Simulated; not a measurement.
## GdTiGe

Computed with an electronic-structure code (plane waves, PAW, 500 eV cutoff): r²SCAN, scalar-relativistic, collinear spin, Γ-centred 8×8×4 mesh, 0.05 eV Gaussian smearing; PAW files: the program's generated set soft_2.

```yaml
crystal:
  lattice:
    - [4.04947, 0.00000, 0.00000]
    - [0.00000, 4.04947, 0.00000]
    - [0.00000, 0.00000, 7.84960]
  atoms:
    - { symbol: Gd, position: [0.50000, 0.00000, 0.64823] }
    - { symbol: Gd, position: [0.00000, 0.50000, 0.35177] }
    - { symbol: Ti, position: [0.00000, 0.00000, 0.00000] }
    - { symbol: Ti, position: [0.50000, 0.50000, 0.00000] }
    - { symbol: Ge, position: [0.50000, 0.00000, 0.23547] }
    - { symbol: Ge, position: [0.00000, 0.50000, 0.76453] }
```

The chain of runs began from a cell as deposited in COD, expanded in volume.

The geometry is fixed. Moments are started on Gd in several ways. Signs follow the order of those atoms.

Q: Rank the starts by the energy at which they end, lowest first (meV/atom from the last run of the relaxation).
A. ferromagnetic
B. antiferromagnetic in the cell, signs +-
C. no spin polarisation

A: A (0.0), B (45.9), C (2800.8).

```csv
start,largest typed moment (μB),ΔE (meV/atom),gap on the mesh (eV),P (GPa),final spin moments (μB)
ferromagnetic,7.98*,0.0,metal,0.0,Gd 7.25; Ti -0.86
no spin polarisation,0.00,2800.8,metal,0.8,none
"antiferromagnetic in the cell, signs +-",7.00,45.9,metal,0.1,"Gd 6.93, -7.29; Ti 0.76; Ge -0.05"
```

A star marks runs that didn't start from the typed moments alone: the program put its own moment for the open shell in their place.

These starts ended with a net moment, so they aren't compensated antiferromagnets: antiferromagnetic in the cell, signs +-.

The program noted a lower state or an instability beside: antiferromagnetic in the cell, signs +-. The lower rows of the table may be what it saw.

One antiparallel order alone stands against the parallel one, so the ranking is far from complete.

The atoms aren't at rest in: no spin polarisation (forces up to 0.37 eV/Å); antiferromagnetic in the cell, signs +- (forces up to 0.24 eV/Å), so relaxing would lower these rows.

The row without spin polarisation prices the pairing of the open shell's electrons, not a magnetic ordering energy.

Only orders that fit these small cells were tried, so the real crystal's order may be another.

Without a U the 4f levels of Gd lie too near the Fermi level, so their share of the states there, and what hangs on it, is overstated. Spin–orbit coupling is left out. Site moments are of spin, integrated over atomic spheres.

The open shells may stand above their lowest state.

Time and hardware: 4 of the runs behind this (inputs of 6 atoms) took 2.6 to 6 min of wall time each, on 4 threads of AMD EPYC (Zen 3). Among them: r2SCAN single point (2 runs), 2.6 to 4.2 min each; r2SCAN fixed-volume relaxation, 6 min. Launch command: `dft run input.yaml --threads 4 --pin off --max-ram 8192MiB --backend cpu --events-out ev --progress --plain --runs-dir out`. The times give a sense of scale, and aren't a controlled comparison. The hosts were shared, so the times are rough. The program was a development build.
